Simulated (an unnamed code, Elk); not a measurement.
CdS: Kohn–Sham core eigenvalues

```
CELL_PARAMETERS angstrom
0.00000 2.91000 2.91000
2.91000 0.00000 2.91000
2.91000 2.91000 0.00000
ATOMIC_POSITIONS crystal
Cd 0.00000 0.00000 0.00000
S 0.75000 0.75000 0.75000
```

Atom numbers follow the list: Cd1, S2.

The cell is COD entry 1011260, as deposited and not checked against the literature; nothing was relaxed. It is an old determination, and later ones may differ.

All numbers below come from DFT, PBE, all-electron APW+lo, Dirac cores, scalar-relativistic bands in Elk 11.2.3 with local patches.

Settings: a Γ-centred 8×8×8 k mesh, Fermi–Dirac smearing of 0.0272 eV, R·Kmax = 8 on the mean sphere radius, lmax = 10, no spin polarisation; Elk's stock basis has no local orbital for empty d or f shells, so empty levels can lie too high; the unnamed code's LAPW agrees with Elk's plain run of this crystal within 0.15 eV in the gap (where the two part, Elk's levels and gaps are left out).

Levels are Kohn–Sham eigenvalues in eV below the valence-band top. Cores are solved by the Dirac equation on point nuclei, without Breit or QED terms; the bands are scalar-relativistic. These are initial-state values: measured binding energies are usually larger (except deep s levels of the heaviest atoms), while splittings and shifts carry over better.

S2 (sphere radius 2.01 bohr, 13.95 e inside): 1s 2398.4, 2s 204.50, 2p1/2 150.12, 2p3/2 148.85

(1) List the core levels of Cd1.

(2) What are the spin–orbit splittings of the core shells of Cd1?

Shifts from these values (positive: deeper below the valence-band top) under changes of the run:

```json
{"change": "volume scaled by 0.97", "Cd1 1s (eV)": "+0.05", "Cd1 4s (eV)": "+0.07", "S2 1s (eV)": "+0.04", "S2 2p3/2 (eV)": "+0.05"}
{"change": "functional PBEsol", "Cd1 1s (eV)": "-14.47", "Cd1 4s (eV)": "-0.11", "S2 1s (eV)": "-4.05", "S2 2p3/2 (eV)": "-0.06"}
{"change": "volume scaled by 1.03", "Cd1 1s (eV)": "-0.04", "Cd1 4s (eV)": "-0.05", "S2 1s (eV)": "-0.03", "S2 2p3/2 (eV)": "-0.05"}
{"change": "functional AM05", "Cd1 1s (eV)": "-30.17", "Cd1 4s (eV)": "-0.19", "S2 1s (eV)": "-7.89", "S2 2p3/2 (eV)": "-0.14"}
```

Answers

(1) 1s 26505.5, 2s 3930.2, 2p1/2 3658.4, 2p3/2 3465.9, 3s 728.87, 3p1/2 619.97, 3p3/2 585.59, 3d3/2 392.94, 3d5/2 385.96, 4s 101.33.

(2) 2p 192.5 eV, 3p 34.4 eV, 3d 7.0 eV.

Wall time of the runs with 2 atoms in the input: unnamed code, 21 s on one thread of Arm Neoverse V2. The unnamed code was a development build.
